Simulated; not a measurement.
## NaCuTe: frozen-core PAW against all-electron methods

```xyz
6
Lattice="4.3800 0.0000 0.0000 0.0000 4.3800 0.0000 0.0000 0.0000 7.1100" Properties=species:S:1:pos:R:3 pbc="T T T"
Na    2.1900    0.0000    1.1803
Na    0.0000    2.1900    5.9297
Cu    0.0000    0.0000    3.5550
Cu    2.1900    2.1900    3.5550
Te    2.1900    0.0000    5.1405
Te    0.0000    2.1900    1.9695
```

Atoms are numbered in the order listed.

The cell is COD entry 7221371, as deposited and not checked against the literature; nothing was relaxed.

No spin–orbit coupling, which matters for the heavy atoms here.

Levels of theory: DFT, PBE, PAW with the program's default frozen-core files, scalar-relativistic; DFT, PBE, all-electron PAW with datasets made for the crystal, scalar-relativistic; DFT, PBE, all-electron LAPW, scalar-relativistic.

For PAW: a Γ-centred 7×7×5 k mesh, Fermi–Dirac smearing of 0.03 eV, cutoff 420 eV, no spin polarisation. The crystal-made all-electron datasets (AE datasets) take a cutoff of 240 eV at this cell. LAPW targets a basis error of 1 meV/atom. The runs share mesh, smearing and spin set-up. Plane-wave (PAW) pressures include the program's estimate of the Pulay term.

Stress and pressure are positive in compression.

Spin–orbit coupling is left out, which moves gradients at and beside heavy atoms by some per cent and at worst by a factor of two.

Levels count from the top of the valence band.

```json
{"quantity": "pressure (GPa)", "PAW": "0.54", "AE datasets": "0.55", "LAPW": "0.55"}
{"quantity": "stress xx (GPa)", "PAW": "0.45", "AE datasets": "0.46", "LAPW": "0.46"}
{"quantity": "stress zz (GPa)", "PAW": "0.72", "AE datasets": "0.73", "LAPW": "0.73"}
{"quantity": "force on Na1, z (eV/Å)", "PAW": "0.112", "AE datasets": "0.112", "LAPW": "0.112"}
{"quantity": "force on Te5, z (eV/Å)", "PAW": "-0.015", "AE datasets": "-0.016", "LAPW": "-0.016"}
{"quantity": "band gap (eV)", "PAW": "0.620", "AE datasets": "0.620", "LAPW": "0.620"}
{"quantity": "highest filled level at A (eV)", "PAW": "-1.587", "AE datasets": "-1.586", "LAPW": "-1.586"}
{"quantity": "lowest empty level at A (eV)", "PAW": "3.099", "AE datasets": "3.099", "LAPW": "3.099"}
{"quantity": "highest filled level at Z (eV)", "PAW": "-0.243", "AE datasets": "-0.243", "LAPW": "-0.243"}
{"quantity": "lowest empty level at Z (eV)", "PAW": "1.569", "AE datasets": "1.569", "LAPW": "1.569"}
{"quantity": "highest filled level at Γ (eV)", "PAW": "0.000", "AE datasets": "0.000", "LAPW": "0.000"}
{"quantity": "lowest empty level at Γ (eV)", "PAW": "0.620", "AE datasets": "0.620", "LAPW": "0.620"}
{"quantity": "field gradient Vzz at Na1 (10²¹ V/m²)", "PAW": "-0.11", "AE datasets": "-0.12", "LAPW": "–"}
{"quantity": "field gradient Vzz at Cu3 (10²¹ V/m²)", "PAW": "-0.43", "AE datasets": "-0.43", "LAPW": "–"}
{"quantity": "field gradient Vzz at Te5 (10²¹ V/m²)", "PAW": "2.89", "AE datasets": "2.84", "LAPW": "–"}
```

PAW's pressure differs from the LAPW value by about 0.01 GPa or less.

Time and hardware: 3 timed runs behind this (inputs of 6 atoms) took 60 s to 2 min of wall time each, on 2 threads (processor not recorded). The program was a development build.
